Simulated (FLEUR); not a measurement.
# ScF3 (Pm-3m) in FLEUR: notebook

One crystal, ScF3, is run at these levels: PBE; tasks: band structure, equation of state.

Program: FLEUR MaX-R8.1 (patched build s14). These are calculated values, not measurements. Logs are shortened: lines on timing, memory, paths and dates and some standing lists are left out, and cuts for length are marked.

### 1 The crystal as given

The structure is cubic, space group Pm-3m (No. 221). The conventional cell has a = 4.012 Å, b = 4.012 Å, c = 4.012 Å, α = 90.00°, β = 90.00°, γ = 90.00°. Around Sc (site symmetry m-3m) lie 6 F at 2.01 Å. F (site symmetry 4/mmm) is surrounded by 2 Sc at 2.01 Å.

### 2 Band structure, PBE

The input, inp.xml:

```xml
<?xml version="1.0" encoding="UTF-8" standalone="no"?>
<fleurInput fleurInputVersion="0.39">
   <comment>
      ScF3                                                                                                
   </comment>
   <calculationSetup>
      <cutoffs Kmax="4.5" Gmax="22.5" GmaxXC="22.5" numbands="0"/>
      <scfLoop itmax="60" minDistance="0.00001" maxIterBroyd="15" imix="Anderson" alpha="0.05" precondParam="0.0" spinf="2.0"/>
      <coreElectrons ctail="T" frcor="F" kcrel="0" coretail_lmax="0"/>
      <xcFunctional name="pbe" relativisticCorrections="F"/>
      <magnetism jspins="1"/>
      <soc l_soc="F" theta="0.0" phi="0.0" spav="F"/>
      <expertModes spex="0" secvar="F"/>
      <geometryOptimization l_f="F" forcealpha="1.0" forcemix="BFGS" epsdisp="0.00001" epsforce="0.00001"/>
      <ldaU l_linMix="F" mixParam="0.05" spinf="1.0"/>
   </calculationSetup>
   <cell>
      <bzIntegration valenceElectrons="32.0" mode="hist" fermiSmearingEnergy="0.00183747">
         <kPointListSelection listName="default-1"/>
         <!-- k-points included here -->
         <xi:include xmlns:xi="http://www.w3.org/2001/XInclude" href="kpts.xml"> </xi:include>
      </bzIntegration>
      <!-- symmetry operations included here -->
      <xi:include xmlns:xi="http://www.w3.org/2001/XInclude" href="sym.xml"> </xi:include>
      <bulkLattice scale="1.0">
         <bravaisMatrix>
[... 31 lines left out ...]
         </electronConfig>
         <energyParameters s="2" p="2" d="3" f="4"/>
         <lo type="SCLO" l="0" n="2" eDeriv="2"/>
         <lo type="SCLO" l="1" n="2" eDeriv="2"/>
         <lo type="SCLO" l="2" n="3" eDeriv="2"/>
      </species>
   </atomSpecies>
   <atomGroups>
      <atomGroup species="Scandium (Sc)">
         <relPos label="                   1">.0000000000 .0000000000 .0000000000</relPos>
         <force calculate="T" relaxXYZ="TTT"/>
      </atomGroup>
      <atomGroup species="Fluorine (F)">
         <relPos label="                   2">.0000000000 .0000000000 1.000/2.000</relPos>
         <relPos label="                   3">.0000000000 1.000/2.000 .0000000000</relPos>
         <relPos label="                   4">1.000/2.000 .0000000000 .0000000000</relPos>
         <force calculate="T" relaxXYZ="TTT"/>
      </atomGroup>
   </atomGroups>
   <output dos="F" band="F" slice="F">
      <checks vchk="F" cdinf="F"/>
      <bandDOS minEnergy="-.5*Htr" maxEnergy="0.5*Htr" sigma="0.015" storeEVData="T"/>
      <vacuumDOS vacdos="F" integ="F" star="F" nstars="0" locx1="0.0" locy1="0.0" locx2="0.0" locy2="0.0" nstm="0" tworkf="0.0"/>
      <unfoldingBand unfoldBand="F" supercellX="1" supercellY="1" supercellZ="1"/>
      <plotting iplot="0" polar="F">
         <plot TwoD="T" vec1="  1.0  0.0  0.0" vec2="  0.0  1.0  0.0" vec3="  0.0  0.0  1.0" zero="  0.0  0.0  0.0" file="plot"/>
      </plotting>
      <chargeDensitySlicing numkpt="0" minEigenval="0.0" maxEigenval="0.0" nnne="0" pallst="F"/>
      <specialOutput eonly="F"/>
      <magneticCircularDichroism mcd="F" energyLo="-10.0" energyUp="0.0"/>
   </output>
  <!-- We include the file relax.xml here to enable relaxations (see documentation) -->
  <xi:include xmlns:xi="http://www.w3.org/2001/XInclude" href="relax.xml"> <xi:fallback/> </xi:include>
</fleurInput>
```

The input, crystal.txt:

```
ScF3
&input cartesian=F /
4.0124500000  0.0000000000  0.0000000000
0.0000000000  4.0124500000  0.0000000000
0.0000000000  0.0000000000  4.0124500000
1.8897261246
1.0 1.0 1.0

4
21 0.0000000000  0.0000000000  0.0000000000
9 0.0000000000  0.0000000000  0.5000000000
9 0.0000000000  0.5000000000  0.0000000000
9 0.5000000000  0.0000000000  0.0000000000

&kpt div1=7 div2=7 div3=7 gamma=T /
```

The input, inp.xml (bands):

```
<?xml version="1.0" encoding="UTF-8" standalone="no"?>
<fleurInput fleurInputVersion="0.39">
   <comment>
      ScF3                                                                                                
   </comment>
   <calculationSetup>
      <cutoffs Kmax="4.5" Gmax="22.5" GmaxXC="22.5" numbands="0"/>
      <scfLoop itmax="60" minDistance="0.00001" maxIterBroyd="15" imix="Anderson" alpha="0.05" precondParam="0.0" spinf="2.0"/>
      <coreElectrons ctail="T" frcor="F" kcrel="0" coretail_lmax="0"/>
      <xcFunctional name="pbe" relativisticCorrections="F"/>
      <magnetism jspins="1"/>
      <soc l_soc="F" theta="0.0" phi="0.0" spav="F"/>
      <expertModes spex="0" secvar="F"/>
      <geometryOptimization l_f="F" forcealpha="1.0" forcemix="BFGS" epsdisp="0.00001" epsforce="0.00001"/>
      <ldaU l_linMix="F" mixParam="0.05" spinf="1.0"/>
   </calculationSetup>
   <cell>
      <bzIntegration valenceElectrons="32.0" mode="hist" fermiSmearingEnergy="0.00183747">
         <kPointListSelection listName="path-1"/>
         <!-- k-points included here -->
         <xi:include xmlns:xi="http://www.w3.org/2001/XInclude" href="kpts.xml"> </xi:include>
      </bzIntegration>
      <!-- symmetry operations included here -->
      <xi:include xmlns:xi="http://www.w3.org/2001/XInclude" href="sym.xml"> </xi:include>
      <bulkLattice scale="1.0">
[... 31 lines left out ...]
            <stateOccupation state="(2p3/2)" spinUp="1.666667" spinDown="1.666667"/>
         </electronConfig>
         <energyParameters s="2" p="2" d="3" f="4"/>
         <lo type="SCLO" l="0" n="2" eDeriv="2"/>
         <lo type="SCLO" l="1" n="2" eDeriv="2"/>
         <lo type="SCLO" l="2" n="3" eDeriv="2"/>
      </species>
   </atomSpecies>
   <atomGroups>
      <atomGroup species="Scandium (Sc)">
         <relPos label="                   1">.0000000000 .0000000000 .0000000000</relPos>
         <force calculate="T" relaxXYZ="TTT"/>
      </atomGroup>
      <atomGroup species="Fluorine (F)">
         <relPos label="                   2">.0000000000 .0000000000 1.000/2.000</relPos>
         <relPos label="                   3">.0000000000 1.000/2.000 .0000000000</relPos>
         <relPos label="                   4">1.000/2.000 .0000000000 .0000000000</relPos>
         <force calculate="T" relaxXYZ="TTT"/>
      </atomGroup>
   </atomGroups>
   <output dos="F" band="T" slice="F">
      <checks vchk="F" cdinf="F"/>
      <bandDOS minEnergy="-.5*Htr" maxEnergy="0.5*Htr" sigma="0.015" storeEVData="T"/>
      <vacuumDOS vacdos="F" integ="F" star="F" nstars="0" locx1="0.0" locy1="0.0" locx2="0.0" locy2="0.0" nstm="0" tworkf="0.0"/>
      <unfoldingBand unfoldBand="F" supercellX="1" supercellY="1" supercellZ="1"/>
      <plotting iplot="0" polar="F">
         <plot TwoD="T" vec1="  1.0  0.0  0.0" vec2="  0.0  1.0  0.0" vec3="  0.0  0.0  1.0" zero="  0.0  0.0  0.0" file="plot"/>
      </plotting>
      <chargeDensitySlicing numkpt="0" minEigenval="0.0" maxEigenval="0.0" nnne="0" pallst="F"/>
      <specialOutput eonly="F"/>
      <magneticCircularDichroism mcd="F" energyLo="-10.0" energyUp="0.0"/>
   </output>
  <!-- We include the file relax.xml here to enable relaxations (see documentation) -->
  <xi:include xmlns:xi="http://www.w3.org/2001/XInclude" href="relax.xml"> <xi:fallback/> </xi:include>
</fleurInput>
```

Potentials or basis: all-electron, FLAPW.

Started as:

```sh
inpgen -f crystal.txt -profile moderate
# inp.xml edited to the form shown
fleur
fleur   # second run, on inp.xml (bands)
```

What it wrote:

```text
Welcome to FLEUR        (www.flapw.de)
      MaX-Release 8.1          (www.max-centre.eu)

 ========== k-point set info ==========
 Selected k-point list: default-1
 k-point list type: mesh
 7 x 7 x 7
 Number of k points: 20

 ------------Calculation Setup---------------------------
 Number of OMP-threads    :            1
 Number of basis functions:          831
 Approximate size of matrices (H+S) per k-point:         0.010 GB
 --------------------------------------------------------
 Iteration:     1   Distance:      18.76467746 me/bohr^3
 Iteration:     2   Distance:      15.99755259 me/bohr^3
 Iteration:     3   Distance:       5.06298151 me/bohr^3
 Iteration:     4   Distance:       6.42104597 me/bohr^3
 Iteration:     5   Distance:       0.94570109 me/bohr^3
 Iteration:     6   Distance:       1.21161042 me/bohr^3
 Iteration:     7   Distance:       0.22620327 me/bohr^3
 Iteration:     8   Distance:       0.14377962 me/bohr^3
 Iteration:     9   Distance:       0.02996274 me/bohr^3
 Iteration:    10   Distance:       0.00724293 me/bohr^3
 Iteration:    11   Distance:       0.00668319 me/bohr^3
 Iteration:    12   Distance:       0.00020898 me/bohr^3
 Iteration:    13   Distance:       0.00008337 me/bohr^3
 Iteration:    14   Distance:       0.00000784 me/bohr^3

 ********************************************************************
 Run finished successfully
 Stop message:
   all done
 ********************************************************************
```

output (bands):

```text
Welcome to FLEUR        (www.flapw.de)
      MaX-Release 8.1          (www.max-centre.eu)

 ========== k-point set info ==========
 Selected k-point list: path-1
 k-point list type: path
 Number of k points: 60

 ------------Calculation Setup---------------------------
 Number of OMP-threads    :            1
 Number of basis functions:          831
 Approximate size of matrices (H+S) per k-point:         0.010 GB
 --------------------------------------------------------
 Fermi energy correction for insulators:
 No automatic correction of the Fermi energy has been performed.

 Note: Band structure data (together with different weights) is also stored in the banddos.hdf file.
       A convenient way of extracting and plotting the data from that file is by making use of the

 ********************************************************************
 Run finished successfully
 Stop message:
   Charge density postprocessing done.
 ********************************************************************
```

out.xml (last iteration):

```text
<iteration numberForCurrentRun="   14" overallNumber="   14">
         <energyParameters units="Htr">
            <atomicEP atomType="1" spin="1" branch="4s" branchLowest="-1.57" branchHighest="4.02" value="-0.1647104473"/>
            <atomicEP atomType="1" spin="1" branch="4p" branchLowest="-0.69" branchHighest="4.52" value="-0.0628253105"/>
            <atomicEP atomType="1" spin="1" branch="3d" branchLowest="-9.99" branchHighest="0.65" value="0.0015760200"/>
            <atomicEP atomType="1" spin="1" branch="4f" branchLowest="-9.99" branchHighest="3.88" value="0.2047478258"/>
            <loAtomicEP atomType="1" spin="1" branch="3s" branchLowest="-17.16" branchHighest="-1.57" value="-1.7466040936"/>
            <loAtomicEP atomType="1" spin="1" branch="3p" branchLowest="-13.99" branchHighest="-0.69" value="-0.9652730691"/>
            <loAtomicEP atomType="1" spin="1" branch="3p" branchLowest="-13.99" branchHighest="-0.69" value="-0.9652730691"/>
            <loAtomicEP atomType="1" spin="1" branch="3d" branchLowest="-9.99" branchHighest="0.65" value="0.0014632040"/>
            <loAtomicEP atomType="1" spin="1" branch="4f" branchLowest="-9.99" branchHighest="3.88" value="0.2047465925"/>
            <atomicEP atomType="2" spin="1" branch="2s" branchLowest="-23.98" branchHighest="-0.13" value="-0.8087547356"/>
            <atomicEP atomType="2" spin="1" branch="2p" branchLowest="-9.99" branchHighest="0.55" value="-0.1695827449"/>
            <atomicEP atomType="2" spin="1" branch="3d" branchLowest="-9.99" branchHighest="5.05" value="0.2218897688"/>
            <atomicEP atomType="2" spin="1" branch="4f" branchLowest="-9.99" branchHighest="8.93" value="0.3822610823"/>
            <loAtomicEP atomType="2" spin="1" branch="2s" branchLowest="-23.98" branchHighest="-0.13" value="-0.8087547356"/>
            <loAtomicEP atomType="2" spin="1" branch="2p" branchLowest="-9.99" branchHighest="0.55" value="-0.1701012490"/>
            <loAtomicEP atomType="2" spin="1" branch="3d" branchLowest="-9.99" branchHighest="5.05" value="0.2218886401"/>
         </energyParameters>
         <eigenvalues>
            <eigenvaluesAt spin="1" ikpt="1" k_x="0.00000000" k_y="0.00000000" k_z="0.00000000">
                      -1.7443755054       -0.9602038575       -0.9602038575       -0.9602038575       -0.7938584781
                      -0.7843474923       -0.7843474923       -0.1193310968       -0.1193310968       -0.1193310968
                      -0.0773318481       -0.0773318481       -0.0773318481       -0.0758424223       -0.0758424223
                      -0.0758424223        0.1766563521        0.1766563521        0.1766563521        0.2342528750
                       0.2368268493        0.2368268493        0.5399457051        0.5399457051        0.5728139601
            </eigenvaluesAt>
            <eigenvaluesAt spin="1" ikpt="2" k_x="0.00000000" k_y="0.00000000" k_z="0.14285714">
                      -1.7443416364       -0.9635499676       -0.9601713279       -0.9601713279       -0.7921459406
                      -0.7843093435       -0.7797789189       -0.1267564139       -0.1183290567       -0.1183290567
                      -0.0837688796       -0.0803752843       -0.0803752843       -0.0782673642       -0.0762451560
                      -0.0762451560        0.1769550157        0.1827547547        0.1827547547        0.2370501839
                       0.2424345280        0.2517747096        0.4930947736        0.5473198605        0.5755388141
[... 16 lines left out ...]
         <bandgap value="6.3679983058" units="eV"/>
         <sumValenceSingleParticleEnergies value="-15.8554344288" units="Htr"/>
         <FermiEnergy value="-0.0573632693" units="Htr"/>
         <valenceDensity>
            <mtCharges spin="1">
               <mtCharge atomType="1" total="8.3377668" s="2.0094745" p="5.7828824" d="0.5071074" f="0.0302407"/>
               <mtCharge atomType="2" total="6.0558273" s="1.7083498" p="4.3433922" d="0.0029256" f="0.0009888"/>
            </mtCharges>
            <spinDependentCharge spin="1" total="32.0000000" interstitial="5.4947514" mtSpheres="26.5052486"/>
            <totalCharge value="32.0000000000"/>
         </valenceDensity>
         <coreStates atomType="     1" atomicNumber=" 21" spin="1" kinEnergy="    714.8376141877" eigValSum="   -440.8378938200" lostElectrons=" 0.000000">
            <state n="1" l="0" j="0.5" energy="-161.2839424532" weight="1.0000000000"/>
            <state n="2" l="0" j="0.5" energy="-17.1572300889" weight="1.0000000000"/>
            <state n="2" l="1" j="0.5" energy="-14.1062447657" weight="1.0000000000"/>
            <state n="2" l="1" j="1.5" energy="-13.9357648011" weight="2.0000000000"/>
         </coreStates>
         <coreStates atomType="     2" atomicNumber="  9" spin="1" kinEnergy="     74.4627790450" eigValSum="    -47.9685945916" lostElectrons=" 0.000000">
            <state n="1" l="0" j="0.5" energy="-23.9842972958" weight="1.0000000000"/>
         </coreStates>
         <allElectronCharges>
            <spinDependentCharge spin="1" total="48.0000000" interstitial="5.4947517" mtSpheres="42.5052483"/>
            <totalCharge value="47.9999999984"/>
         </allElectronCharges>
         <totalEnergy                                    value="    -1064.2348394139" units="Htr">
            <sumOfEigenvalues                            value="     -600.5991120235">
               <coreElectrons value="-584.7436775947"/>
               <valenceElectrons value="-15.8554344288"/>
            </sumOfEigenvalues>
            <densityCoulombPotentialIntegral value="-1580.6090715478"/>
            <densityEffectivePotentialIntegral value="-1671.4992231177"/>
            <chargeDenXCDenIntegral value="-70.3747580469"/>
            <FockExchangeEnergyValence value="0.0000000000"/>
            <FockExchangeEnergyCore value="0.0000000000"/>
            <atomTypeDependentContributions atomType="1">
               <electronNucleiInteractionDifferentMTs value="898.9492725479"/>
               <MadelungTerm value="-12.0461298110"/>
            </atomTypeDependentContributions>
            <atomTypeDependentContributions atomType="2">
               <electronNucleiInteractionDifferentMTs value="354.0612667544"/>
               <MadelungTerm value="-9.3989875740"/>
            </atomTypeDependentContributions>
            <tkbTimesEntropy value="0.0000000000"/>
            <freeEnergy value="-1064.2348394139"/>
            <extrapolationTo0K value="-1064.2348394139"/>
         </totalEnergy>
         <densityConvergence units="me/bohr^3">
            <chargeDensity spin="1" distance="0.0000078441"/>
         </densityConvergence>
      </iteration>
```

Run time: 41 s. Hardware: 1 thread of Intel Xeon 6975P-C (Granite Rapids), shared host; peak memory 0.11 GiB.

Results:

```yaml
Free_energy: -28959.3053 eV
Band_gap_on_the_k_mesh: 6.37 eV, indirect (least direct gap 6.87 eV)
Band_gap_along_the_path: 6.34 eV, indirect (least direct gap 6.87 eV)
Valence_electrons_inside_the_program's_atomic_spheres: Sc 8.34; F 6.06 (radii Sc 1.99, F 1.52 bohr)
```

Levels at the corners of the path, in eV from the valence-band top:
```
point  band 13  band 14  band 15  band 16  band 17  band 18  band 19  band 20
    Γ    -0.57    -0.53    -0.53    -0.53     6.34     6.34     6.34     7.91
    X    -1.13    -0.70    -0.54    -0.54     6.38     7.21     7.21     8.00
    M    -1.11    -0.93    -0.93     0.00     7.25     7.25     7.87     8.67
    Γ    -0.57    -0.53    -0.53    -0.53     6.34     6.34     6.34     7.91
    R    -2.23     0.00     0.00     0.00     7.91     7.91     7.91    10.78
    X    -1.13    -0.70    -0.54    -0.54     6.38     7.21     7.21     8.00
    M    -1.11    -0.93    -0.93     0.00     7.25     7.25     7.87     8.67
    R    -2.23     0.00     0.00     0.00     7.91     7.91     7.91    10.78
```

Core levels (eV from the Fermi level):
```csv
atom,levels
1 Sc,"1s1/2 -4387.2, 2s1/2 -465.3, 2p1/2 -382.3, 2p3/2 -377.7"
2 F,1s1/2 -651.1
3 F,1s1/2 -651.1
4 F,1s1/2 -651.1
```

Expect the measured gap to be larger: semilocal functionals such as PBE lack the derivative discontinuity.

### 3 Equation of state, PBE, 15.18 Å³/atom (volume scaled by 0.94)

Changes to inp.xml since step 2:

```diff
@@ -24,3 +24,3 @@
       <xi:include xmlns:xi="http://www.w3.org/2001/XInclude" href="sym.xml"> </xi:include>
-      <bulkLattice scale="1.0">
+      <bulkLattice scale="0.9795861087">
          <bravaisMatrix>
@@ -34,3 +34,3 @@
       <species name="Scandium (Sc)" element="Sc" atomicNumber="21">
-         <mtSphere radius="1.99" gridPoints="659" logIncrement="0.018"/>
+         <mtSphere radius="1.93" gridPoints="659" logIncrement="0.018"/>
          <atomicCutoffs lmax="8" lnonsphr="6"/>
@@ -50,3 +50,3 @@
       <species name="Fluorine (F)" element="F" atomicNumber="9">
-         <mtSphere radius="1.52" gridPoints="503" logIncrement="0.021"/>
+         <mtSphere radius="1.48" gridPoints="503" logIncrement="0.021"/>
          <atomicCutoffs lmax="6" lnonsphr="4"/>
```

Potentials or basis: all-electron, FLAPW.

Started as:

```sh
inpgen -f crystal.txt -profile moderate
# inp.xml edited to the form shown
fleur
```

It took 33 s on 1 thread of Intel Xeon 6975P-C (Granite Rapids), shared host; peak memory 0.1 GiB.

The run converged. Its results:

```yaml
Free_energy: -28959.0059 eV
Band_gap_on_the_k_mesh: 6.70 eV, indirect (least direct gap 7.20 eV)
Valence_electrons_inside_the_program's_atomic_spheres: Sc 8.26; F 5.95 (radii Sc 1.93, F 1.48 bohr)
```

Caveat: an odd mesh through Γ misses points on the zone boundary, where band edges often lie.

### 4 Equation of state, PBE, 15.50 Å³/atom (volume scaled by 0.96)

Changes to inp.xml since step 3:

```diff
@@ -24,3 +24,3 @@
       <xi:include xmlns:xi="http://www.w3.org/2001/XInclude" href="sym.xml"> </xi:include>
-      <bulkLattice scale="0.9795861087">
+      <bulkLattice scale="0.9864848297">
          <bravaisMatrix>
```

Started as:

```sh
inpgen -f crystal.txt -profile moderate
# inp.xml edited to the form shown
fleur
```

Wall time 34 s (1 thread of Intel Xeon 6975P-C (Granite Rapids), shared host); peak memory 0.1 GiB.

Results (log left out):

| Item | Value |
| --- | --- |
| Free energy | -28959.0813 eV |
| Band gap on the k mesh | 6.59 eV, indirect (least direct gap 7.09 eV) |
| Valence electrons inside the program's atomic spheres | Sc 8.24; F 5.95 (radii Sc 1.93, F 1.48 bohr) |

Caveat: an odd mesh through Γ misses points on the zone boundary, where band edges often lie.

### 5 Equation of state, PBE, 16.15 Å³/atom

Changes to inp.xml since step 4:

```diff
@@ -24,3 +24,3 @@
       <xi:include xmlns:xi="http://www.w3.org/2001/XInclude" href="sym.xml"> </xi:include>
-      <bulkLattice scale="0.9864848297">
+      <bulkLattice scale="1.0000000000">
          <bravaisMatrix>
```

Started as:

```sh
inpgen -f crystal.txt -profile moderate
# inp.xml edited to the form shown
fleur
```

It took 38 s on 1 thread of Intel Xeon 6975P-C (Granite Rapids), shared host; peak memory 0.1 GiB.

The run converged. Its results:

```yaml
Free_energy: -28959.1738 eV
Band_gap_on_the_k_mesh: 6.37 eV, indirect (least direct gap 6.87 eV)
Valence_electrons_inside_the_program's_atomic_spheres: Sc 8.21; F 5.93 (radii Sc 1.93, F 1.48 bohr)
```

Caveat: an odd mesh through Γ misses points on the zone boundary, where band edges often lie.

[end of part 1 of 2]
